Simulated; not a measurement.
# Stress against strain in TiB$_{2}$

```xyz
3
Lattice="3.0292 0.0000 0.0000 -1.5146 2.6234 0.0000 0.0000 0.0000 3.2284" Properties=species:S:1:pos:R:3 pbc="T T T"
Ti    0.0000    0.0000    0.0000
B     0.0000    1.7489    1.6142
B     1.5146    0.8745    1.6142
```

Atom numbers follow the list: Ti1, B2, B3.

The cell is COD entry 2002799, as deposited and not checked against the literature; nothing was relaxed.

Computed with DFT, PBE, all-electron LAPW, scalar-relativistic.

Numerical set-up: a Γ-centred 15×15×13 k mesh, Fermi–Dirac smearing of 0.08 eV, basis error target 1 meV/atom, no spin polarisation.

The strain is applied along the Cartesian axes of the cell as listed (γ is the engineering shear, twice εxy = εyz = εzx). Fractional coordinates are held (clamped ions).

σ is the change of stress from the unstrained cell, whose pressure is 0.26 GPa (positive in compression); in σ tension is positive, so slopes are stress–strain coefficients at that pressure. In a metal the k mesh adds noise.

Only quantities that a quadratic follows smoothly over the whole series are listed; rougher ones are left out.

```
      γ  σxy (GPa)  σyz (GPa)
-0.0300      -9.18      -8.05
-0.0200      -6.06      -5.30
-0.0100      -3.00      -2.62
 0.0000       0.00       0.00
 0.0100       2.92       2.55
 0.0300       8.53       7.43
```

(1) Fit the series and read off the stiffness at zero strain.

(2) One run, at γ = 0.0200, is withheld. Predict its row.

Answers

(1) Least-squares fits y = p0 + p1 x + p2 x² to the rows give σxy (GPa): p1 = 295, p2 = -360; σyz (GPa): p1 = 258, p2 = -340.

(2) The fits give 5.76, 5.02; the run gave 5.77, 5.02.

Time and hardware: 7 timed runs behind this (inputs of 3 atoms) took 17 s to 3.2 min of wall time each (median 2.9 min), on one thread of Arm Neoverse V2 or Intel Xeon Platinum 8488C (Sapphire Rapids), where recorded. Launch command of the longest: `dft run input.yaml --threads 1 --pin off --max-ram 6144MiB --backend cpu --events-out ev --progress --plain --runs-dir out`. Some hosts were shared, so the times are rough. The program was a development build.
